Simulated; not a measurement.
## TaMo under strain

These are results of DFT PBE, scalar-relativistic, plane waves, PAW, not measurements. Settings: 420 eV cutoff, 14×10×10 k-mesh, Gaussian smearing of 0.10 eV, no spin polarisation.

Reference structure (relaxed):

```
Ta Mo
1.0
     3.23591    0.00000    0.00000
     0.00000    4.65936    0.00000
     0.00000    0.00000    4.48177
Ta Mo
2 2
Direct
  0.50000 0.00000 0.50000
  0.00000 0.50000 0.50000
  0.00000 0.00000 0.00000
  0.50000 0.50000 0.00000
```

Deformation: c alone is stretched, the rest of the cell is held and the atoms relax, all within the symmetry that the strain leaves. Energies are extrapolated to zero smearing. Stress is positive in compression, on the Cartesian axes of the cell above. On this cell's mesh the reference holds a stress of up to 0.19 GPa.

Spin–orbit coupling is left out, which can shift energies with elements as heavy as these.

```tsv
strain (%)	ΔE (meV/atom)	a (Å)	b (Å)	c (Å)	σxx (GPa)	σyy (GPa)	σzz (GPa)
-3.0	17.7	3.236	4.659	4.347	5.47	6.11	11.75
-2.0	7.6	3.236	4.659	4.392	3.48	4.06	7.56
-1.0	1.8	3.236	4.659	4.437	1.65	2.09	3.61
+0.0	0.0	3.236	4.659	4.482	-0.04	0.19	-0.09
+1.0	2.0	3.236	4.659	4.527	-1.61	-1.65	-3.51
+2.0	?	3.236	4.659	4.571	?	?	?
+3.0	?	3.236	4.659	4.616	?	?	?
```

Question: Fill in the row at +2.0 %.

Answer: ΔE 7.4 meV/atom; σxx -3.09 GPa; σyy -3.43 GPa; σzz -6.64 GPa.

Question: Fill in the row at +3.0 %.

Answer: ΔE 16.0 meV/atom; σxx -4.49 GPa; σyy -5.14 GPa; σzz -9.50 GPa.

Cost: 6 of the runs behind this (PBE single point; inputs of 4 atoms) needed 14 to 17 s of wall time each (median 15 s), on one thread (processor not recorded). The program was a development build.
